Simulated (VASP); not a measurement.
Here is a VASP 6.6.1 calculation.

INCAR

```
PREC = Accurate
ENCUT = 520
EDIFF = 1E-7
ISMEAR = 0
SIGMA = 0.02
LREAL = F
LASPH = T
NELM = 100
ALGO = Fast
ISIF = 4
LWAVE = F
LCHARG = F
GGA = PS
IVDW = 12
IBRION = 2
NSW = 80
EDIFFG = -0.002
```

KPOINTS

```
Automatic mesh
0
Gamma
  12 12 6
```

POSCAR

```
VSe2                                    
1.0
    3.2730704611      0.0000000000      0.0000000000
   -1.6365352305      2.8345621679      0.0000000000
    0.0000000000      0.0000000000      5.8001876418
  V               Se            
     1     2
Direct
     0.0000000000000000    0.0000000000000000    0.0000000000000000
     0.3333333300000021    0.6666666699999979    0.2725735871418635
     0.6666666699999979    0.3333333300000021    0.7274264128581365
```

Potentials or basis: VASP PAW PBE potentials, release 64 (V_sv, Se).

The run is started by

```bash
$ cat potpaw_PBE.64/V_sv/POTCAR potpaw_PBE.64/Se/POTCAR > POTCAR
$ mpirun -np 1 vasp_std > vasp.out
```

(1) Predict the band gap on the k mesh.

(2) What does it give for the dispersion energy per atom?

Answers

(1) none (metal or under the smearing width).

(2) -0.441 eV.

Caveat: the run has no spin polarisation.

Timing: the PBEsol+D3(BJ) cell relaxation behind this (3 atoms in its input) took 95 s (wall time) on one MPI rank of Intel Xeon 6975P-C (Granite Rapids). The host was shared, so the time is rough.
